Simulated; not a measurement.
The system is CdSnAs2.

```
Sn Cd As
1.0
    -3.07305    3.07305    6.02116
     3.07305   -3.07305    6.02116
     3.07305    3.07305   -6.02116
Sn Cd As
2 2 4
Cartesian
  0.0000 0.0000 6.0212
  3.0730 0.0000 3.0106
  0.0000 3.0730 3.0106
  0.0000 0.0000 0.0000
  -1.5080 1.5365 7.5265
  1.5365 1.5650 -1.5053
  4.5810 1.5365 1.5053
  1.5365 1.5080 4.5159
```

The cell is a database's computed one.

Base run:

- Program: an electronic-structure code
- Functional: PBEsol
- Potentials or basis: all-electron LAPW, scalar-relativistic
- Cutoff: 257 eV
- Density cutoff: 1028 eV
- Basis error allowed: 0.002 eV/atom
- k mesh: 6 × 6 × 6
- Occupations: fermi-dirac, width 0.05 eV
- Spin: no spin polarisation

Its results: band gap on the k mesh 0.12 eV, direct; pressure -0.8 GPa; largest force 0.151 eV/Å.

**Question.** The run is repeated on the same cell with these changes: functional from PBEsol to LDA. What comes out?

**Answer.** Band gap on the k mesh 0.12 eV, direct; pressure -2.5 GPa; largest force 0.186 eV/Å.

LDA binds more tightly than PBEsol, so the same cell stands under less pressure.

Caveats: spin-orbit coupling is left out, which moves the levels of the heavy elements.

A k mesh can miss the band edges.

Not every run made on this cell is shown here.

Wall-clock times with 8 atoms in the input: PBEsol band structure, 3.4 min; LDA band structure, 3.5 min. They ran on 4 threads of Arm Neoverse V1. The times give a sense of scale, and aren't a controlled comparison. The hosts were shared, so the times are rough. The program was a development build.
